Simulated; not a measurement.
Crystal: SrCu2As2.

```xyz
5
Lattice="-2.0928 2.0928 5.4109 2.0928 -2.0928 5.4109 2.0928 2.0928 -5.4109" Properties=species:S:1:pos:R:3 pbc="T T T"
Sr    0.0000    0.0000    0.0000
As    0.0000    0.0000    4.0070
As    0.0000    0.0000    6.8149
Cu    0.0000    2.0928    2.7055
Cu    2.0928    0.0000    2.7055
```

The cell is a database's computed one.

| Property | Result |
| --- | --- |
| Program | unnamed code |
| Task | relaxation of cell and atoms |
| Functional | PBE |
| Dispersion | D3(BJ) |
| Potentials or basis | built-in PAW |
| Cutoff | 420 eV (not typed: the program's choice for these potentials) |
| k mesh | 9 × 9 × 9 |
| Occupations | fermi-dirac, width 0.05 eV |
| Spin | no spin polarisation |

At the start: volume 18.96 Å³/atom.

**Question.** Where does the relaxation end?

**Answer.** It ends after 6 steps and the volume is 18.42 Å³/atom (-2.8 %); space group I4/mmm (No. 139, to 0.05 Å).

Step by step:
```tsv
step	energy change (eV)	largest force (eV/Å)	volume (Å³)
1	0.0000	0.1540	94.79
2	-0.0211	0.0797	91.69
3	-0.0220	0.0121	92.18
4	-0.0221	0.0158	92.03
5	-0.0221	0.0006	92.10
6	-0.0213	0.0007	92.10
```

Final structure:
```cif
data_structure
_symmetry_space_group_name_H-M 'P 1'
_symmetry_Int_Tables_number 1
_cell_length_a 6.1221
_cell_length_b 6.1221
_cell_length_c 6.1221
_cell_angle_alpha 140.491
_cell_angle_beta 140.491
_cell_angle_gamma 57.109
_cell_volume 92.10
loop_
_atom_site_label
_atom_site_type_symbol
_atom_site_fract_x
_atom_site_fract_y
_atom_site_fract_z
_atom_site_occupancy
Sr1 Sr 0.00000 0.00000 0.00000 1
As1 As 0.37292 0.37292 0.00000 1
As2 As 0.62708 0.62708 0.00000 1
Cu1 Cu 0.75000 0.25000 0.50000 1
Cu2 Cu 0.25000 0.75000 0.50000 1
```

Caveat: the plane-wave basis is chosen anew once the cell has moved, so the energies of steps on either side of that aren't comparable; pairwise dispersion overbinds metals, which lowers pressure and volume.

The PBE+D3(BJ) cell relaxation behind this (5 atoms in its input) took 56 s of wall time on 2 threads of Intel Xeon Platinum 8175M (Skylake/Cascade Lake), with a peak memory of 0.68 GiB. Launch command: `dft run input.yaml --threads 2 --pin off --max-ram 5632MiB --backend cpu --events-out ev --progress --plain --runs-dir out`. The host was shared, so the time is rough. The program was a development build.
